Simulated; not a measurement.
# CuI (P6_3mc): several responses side by side

Conventional cell: a = 4.188 Å, b = 4.188 Å, c = 6.895 Å, α = 90.00°, β = 90.00°, γ = 120.00°. Around Cu (atom 1) lie 4 I at 2.57 Å. I (atom 3) is surrounded by 4 Cu at 2.57 Å.

The program runs use the cell relaxed by PAW under their functional.

**Question.** What are its gap and electron mass? (PBEsol, all-electron LAPW, scalar-relativistic; a = 4.188, c = 6.895 Å; k mesh 6×6×4, fixed occupations, basis error target 1 meV/atom)

**Answer.** Kohn-Sham band edges (the gap between refined extrema, the direct gap on the fine mesh): gap = 1.22 eV, least direct gap = 1.22 eV, electron conductivity mass = 0.144 mₑ, ε∞ without local fields (PAW) = 7.03.

**Question.** How stiff is it? (PBEsol, all-electron LAPW, scalar-relativistic; a = 4.188, c = 6.895 Å; k mesh 6×6×4, strains of ±0.008, fixed occupations, basis error target 0.5 meV/atom)

**Answer.** Elastic moduli (Hill averages, relaxed ions; θ_D from sound speeds over directions): B = 49.1 GPa, G = 16.7 GPa, C11 = 72.0 GPa, C33 = 88.0 GPa, C44 = 13.8 GPa, ν = 0.347, θ_D = 186 K.

**Question.** How does it vibrate? (PBEsol, all-electron LAPW, scalar-relativistic; a = 4.188, c = 6.895 Å; k mesh 6×6×4, fixed occupations, basis error target 1 meV/atom; q mesh 1×1×1)

**Answer.** Harmonic phonons by finite displacements (no LO-TO term; negative means unstable): highest mode = 154 cm⁻¹, lowest optical at Γ = 36.6 cm⁻¹.

**Question.** How does it screen a field? (PBEsol, PAW on the program's default frozen-core files (fitted under PBE), scalar-relativistic; a = 4.188, c = 6.895 Å; k mesh 6×6×4, fixed occupations, cutoff 420 eV)

**Answer.** Dielectric response and Born charges by linear response (direction means): ε∞ = 6.54, largest |Z*| = 0.94 e, ε₀ = 7.5.

**Question.** How much do local fields and the kernel change ε∞?

**Answer.** From 7.03 (independent particles) to 6.54 (linear response), -7 %. The two sums use different k meshes, so a part of a few per cent can be the mesh's.

Limits of these numbers: no spin-orbit coupling on heavy atoms (band edges); semilocal gaps are low, and light masses and ε∞ follow the gap (band edges); constants at zero field, no piezoelectric stiffening (moduli); zone-boundary modes aren't tested (phonons, field response); frozen-core PAW files fitted under PBE, their cores solved anew for the functional of the run (field response); field response not resolved by the mesh (field response); semilocal gaps are low, so ε∞ comes out large.

Cost: 6 of the runs behind this took 28 s to 26 min of wall time each (median 2.8 min), on 1 to 2 threads of various AMD EPYC and Intel Xeon processors. Among them: PBEsol phonon run (2 runs), 1.9 to 3.1 min each on one thread; PBEsol band structure (2 runs, 4 atoms), 2.5 to 6.4 min each on 2 threads; PBEsol elastic-constant run (4 atoms), 26 min on 2 threads. Launch command of the longest: `dft run input.yaml --threads 2 --pin off --max-ram 5120MiB --backend cpu --events-out ev --progress --plain --runs-dir out`. The times give a sense of scale, and aren't a controlled comparison. The hosts were shared with other jobs. The program was a development build.
